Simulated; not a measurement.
**SnTe: relaxation of cell and atoms with r2SCAN**

The system is SnTe.

```
Te Sn
1.0
     0.00000    3.61115    3.61115
     3.61115    0.00000    3.61115
     3.61115    3.61115    0.00000
Te Sn
1 1
Direct
  0.25000 0.25000 0.25000
  0.00000 0.00000 0.00000
```

Measurements of this composition are mostly on another form, of space group No. 225.

```json
{
 "Program": "unnamed code",
 "Task": "relaxation of cell and atoms",
 "Functional": "r2SCAN",
 "Potentials or basis": "built-in PAW",
 "Cutoff": "500 eV (not typed: the program's choice for these potentials)",
 "k mesh": "7 × 7 × 7",
 "Occupations": "fermi-dirac, width 0.05 eV",
 "Spin": "no spin polarisation",
 "Target pressure": "20 GPa",
 "Target pressure (GPa)": "20"
}
```

```json
{
  "Relaxed volume": "31.56 Å³/atom",
  "Relaxed cell": "a = 4.469 Å, b = 4.469 Å, c = 4.469 Å, α = 60.00°, β = 60.00°, γ = 60.00°",
  "Space group after relaxing (to 0.05 Å)": "F-43m (No. 216)",
  "Energy change on relaxing (the enthalpy is what falls)": "+663.4 meV/atom",
  "Ionic steps": "7",
  "Pressure after relaxing": "20.0 GPa",
  "Band gap on the k mesh": "none (metal or under the smearing width)"
}
```

Step by step:
| step | energy change (eV) | largest force (eV/Å) | volume (Å³) |
| --- | --- | --- | --- |
| 1 | 0.0000 | 0.0000 | 94.18 |
| 2 | 0.1260 | 0.0000 | 81.07 |
| 3 | 0.7120 | 0.0000 | 69.23 |
| 4 | 1.5406 | 0.0000 | 61.49 |
| 5 | 1.3056 | 0.0000 | 63.28 |
| 6 | 1.3260 | 0.0000 | 63.11 |
| 7 | 1.3269 | 0.0000 | 63.11 |

Final structure:
```xyz
2
Lattice="0.0000 3.1601 3.1601 3.1601 0.0000 3.1601 3.1601 3.1601 0.0000" Properties=species:S:1:pos:R:3 pbc="T T T"
Te    1.5800    1.5800    1.5800
Sn    0.0000    0.0000    0.0000
```

Levels at points of the mesh, in eV from the Fermi level:
```csv
k point,band 11,band 12,band 13,band 14,band 15,band 16,band 17,band 18,band 19
"(0.00, 0.00, 0.00)",-14.92,-3.69,-3.23,-3.23,-3.23,0.52,0.52,0.52,4.30
```

Wall time 28 s on 2 threads of Arm Neoverse V2, with other jobs on the host, peak memory 0.65 GiB.

Caveat: the volume moved by over 15 %; the plane-wave basis is chosen anew once the cell has moved, so the energies of steps on either side of that aren't comparable; the PAW data sets come from PBE, with cores solved anew for the run's functional, which leaves a small shift of forces and pressure. Spin-orbit coupling is left out, which matters for the levels of Te.
